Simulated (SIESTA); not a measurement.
**CoO: equation of state with LDA**

The system is CoO.

```xyz
2
Lattice="1.5055 0.8692 2.4399 -1.5055 0.8692 2.4399 0.0000 -1.7384 2.4399" Properties=species:S:1:pos:R:3 pbc="T T T"
Co    0.0000    0.0000    0.0000
O     0.0000    0.0000    3.6599
```

The cell is a database's computed one.

- Program: SIESTA 5.4.2
- Task: equation of state
- Functional: LDA
- Potentials or basis: PseudoDojo 0.4 standard (LDA files)
- Basis: DZP (energy shift 0.003 Ry; two zetas on semicore shells)
- Grid cutoff: 800 Ry
- Energy shift: 0.003 Ry
- k mesh: 8 × 8 × 8
- Occupations: fermi-dirac, width 0.05 eV
- Spin: collinear spin, ferromagnetic start
- Starting moments: [2.0, 0.0] μB

```json
{"Equilibrium volume": "8.69 Å³/atom (rough: see the caveat)", "Bulk modulus at fixed shape and positions": "215 GPa (rough)"}
```

Energy against volume, from the lowest point:
```tsv
volume (Å³/atom)	energy (meV/atom)
9.003	0.00
9.195	10.91
9.387	25.72
9.578	44.43
9.770	66.54
9.961	91.68
10.153	119.27
```

All runs of the series together: 9.1 min on 1 thread of Arm Neoverse V2, on a shared host.

Caveat: the minimum lies near or beyond the end of the volumes run; short orbitals over semicore shells can move pressures by several GPa; the cell was scaled at fixed shape and fractional positions, which overstates the stiffness of a crystal with free parameters, most of all of layers and chains; the basis of atomic orbitals isn't converged, which shifts pressures, moduli and gaps.
